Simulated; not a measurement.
**ScCuO2 under changes of volume**

One of the cells (12.752 Å³/atom); the others are scaled copies at fixed shape and fractional positions:

```
Cu Sc O
1.0
     1.60775    0.92823    5.69633
    -1.60775    0.92823    5.69633
     0.00000   -1.85647    5.69633
Cu Sc O
1 1 2
Direct
  0.00000 0.00000 0.00000
  0.50000 0.50000 0.50000
  0.89480 0.89480 0.89480
  0.10520 0.10520 0.10520
```

* Program: an electronic-structure code
* Functional: PBE
* Potentials or basis: all-electron LAPW, scalar-relativistic
* Cutoff: 523 eV (chosen from the basis error)
* Basis error allowed: 0.001 eV/atom
* k mesh: 10 × 10 × 10
* Occupations: fermi-dirac, width 0.05 eV
* Spin: no spin polarisation

| volume (Å³/atom) | energy over the lowest point (meV/atom) | pressure (GPa) | largest force (eV/Å) |
| --- | --- | --- | --- |
| 11.986 | ? | ? | ? |
| 12.241 | 21.95 | 9.8 | 0.961 |
| 12.497 | 9.31 | 6.2 | 0.931 |
| 12.752 | 2.18 | 2.9 | 0.905 |
| 13.007 | 0.00 | -0.1 | 0.881 |
| 13.262 | 2.28 | -2.7 | 0.860 |
| 13.517 | 8.58 | -5.1 | 0.842 |

Task: What does the run at 11.986 Å³/atom give?

Result: Energy over the lowest point 40.71 meV/atom; pressure 13.8 GPa; largest force 0.994 eV/Å.

Worked out: A Birch-Murnaghan fit of order 3 (a polynomial in V^(-2/3)) to the other rows has its minimum at 13.00 Å³/atom with B0 = V·E''(V) = 143 GPa and B' = 4.2 at fixed shape and positions, which overstates the stiffness. It gives 40.62 meV/atom at 11.986 Å³/atom, against the run's 40.71, and -dE/dV = 13.8 GPa, against 13.8.

Energies are extrapolated to zero smearing.

Run times: 7 timed runs behind this (PBE single point; inputs of 4 atoms) took 62 to 66 s of wall time each (median 63 s), on 2 threads of Intel Xeon Platinum 8259CL (Skylake/Cascade Lake). Launch command: `dft run input.yaml --threads 2 --pin off --max-ram 6144MiB --backend cpu --events-out ev --progress --plain --runs-dir out`. The hosts were shared, so the times are rough. The program was a development build.
